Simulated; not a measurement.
EuNiGe3:

```
CELL_PARAMETERS angstrom
-2.16576 2.16576 4.90648
2.16576 -2.16576 4.90648
2.16576 2.16576 -4.90648
ATOMIC_POSITIONS crystal
Eu 0.00163 0.00163 0.00000
Ge 0.58318 0.58318 0.00000
Ge 0.74737 0.24737 0.50000
Ge 0.24737 0.74737 0.50000
Ni 0.34594 0.34594 0.00000
```

The cell is a database's computed one.

* Program: an electronic-structure code
* Task: relaxation of cell and atoms
* Functional: PBEsol
* Dispersion: D4
* Potentials or basis: built-in PAW
* Cutoff: 420 eV (not typed: the program's choice for these potentials)
* k mesh: 9 × 9 × 9
* Occupations: fermi-dirac, width 0.05 eV
* Spin: collinear spin, ferromagnetic start
* Starting moments: [7.0, 0.0, 0.0, 0.0, 1.0] μB

At the start: volume 18.41 Å³/atom.

Question: Where does the relaxation end?

Answer: It ends after 6 steps and the volume is 17.52 Å³/atom (-4.8 %); space group I4mm (No. 107, to 0.05 Å); moment 6.73 μB per cell.

The path:
| step | energy change (eV) | largest force (eV/Å) | volume (Å³) |
| --- | --- | --- | --- |
| 1 | 0.0000 | 0.1720 | 92.06 |
| 2 | -0.0616 | 0.2771 | 87.80 |
| 3 | -0.0665 | 0.0574 | 87.55 |
| 4 | -0.0669 | 0.0135 | 87.60 |
| 5 | -0.0669 | 0.0018 | 87.61 |
| 6 | -0.0654 | 0.0018 | 87.61 |

Final structure:
```
Eu Ge Ni
1.0
    -2.12948    2.12948    4.82989
     2.12948   -2.12948    4.82989
     2.12948    2.12948   -4.82989
Eu Ge Ni
1 3 1
Direct
  0.00276 0.00276 0.00000
  0.58158 0.58158 0.00000
  0.74756 0.24756 0.50000
  0.24756 0.74756 0.50000
  0.34604 0.34604 0.00000
```

Caveat: the plane-wave basis is chosen anew once the cell has moved, so the energies of steps on either side of that aren't comparable; without U or exact exchange the f levels are misplaced, which can close gaps and shift moments and volumes; pairwise dispersion overbinds metals, which lowers pressure and volume; the PAW data sets come from PBE, with cores solved anew for the run's functional, which leaves a small shift of forces and pressure.

Timing: the PBEsol+D4 cell relaxation behind this (5 atoms in its input) needed 1.7 min of wall time on 2 threads of AMD EPYC 9R45 (Zen 5), with a peak memory of 0.84 GiB. Launch command: `dft run input.yaml --threads 2 --pin off --max-ram 5632MiB --backend cpu --events-out ev --progress --plain --runs-dir out`. The host was shared with other jobs. The program was a development build.
